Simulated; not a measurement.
All numbers below come from an electronic-structure code, DFT PBE, scalar-relativistic, plane waves, PAW. Settings: cutoff 420 eV, Γ-centred meshes spaced at most about 0.3 Å⁻¹, and about 0.25 Å⁻¹ or finer for metals (2π included), Gaussian smearing. No spin polarisation in the final relaxations.

These are static total energies at zero pressure.

Compare these two cells of Hf₂S, each relaxed at this level.

A.

```
CELL_PARAMETERS angstrom
3.20242 0.00000 0.00000
-1.60121 2.77338 0.00000
0.00000 0.00000 7.79028
ATOMIC_POSITIONS crystal
Hf 0.00000 0.00000 0.80105
Hf 0.00000 0.00000 0.19895
S 0.00000 0.00000 0.50000
```

B.

```
CELL_PARAMETERS angstrom
3.06740 -3.84287 0.00000
3.06740 3.84287 0.00000
0.00000 0.00000 3.14587
ATOMIC_POSITIONS crystal
Hf 0.00000 0.50000 0.00000
Hf 0.50000 0.00000 0.00000
S 0.50000 0.50000 0.00000
```

Question: Which would you expect to be lower, and how large is the difference?

Answer: B is lower, by 101 meV/atom. A has space group P6/mmm (No. 191), 23.1 Å³/atom and no gap on its mesh; B has space group Cmmm (No. 65), 24.7 Å³/atom and no gap. Counting S atoms around Hf (those within 1.25 times the shortest such distance or 1.15 times the sum of covalent radii), A has Hf 1 and B has Hf 2. The lower one is the more open, so pressure narrows the difference. In A, Hf has 1 S at 2.35 Å and 7 Hf at 3.10–3.20 Å; around S lie 2 Hf at 2.35 Å. In B, Hf is surrounded by 2 S at 2.46 Å, 4 Hf at 3.07–3.15 Å and 2 Hf at 3.84 Å; S is surrounded by 4 Hf at 2.46 Å. Both come from invented guesses. A third cell relaxed alike, in P6_3/mmc (a Materials Project cell), lies 1.04 eV/atom below the lower of the two.

Spin–orbit coupling, which can matter for Hf, is left out. Cells relaxed within their symmetry can be saddle points.

Time and hardware: 3 of the runs behind this (PBE cell relaxation; inputs of 3 to 6 atoms) took 1.8 to 3.2 min of wall time each, on one thread of Intel Xeon Platinum 8259CL (Skylake/Cascade Lake). Launch command: `dft run input.yaml --threads 1 --pin off --max-ram 2560MiB --backend cpu --events-out ev --progress --plain --runs-dir out`. The hosts were shared, and the program was a development build.
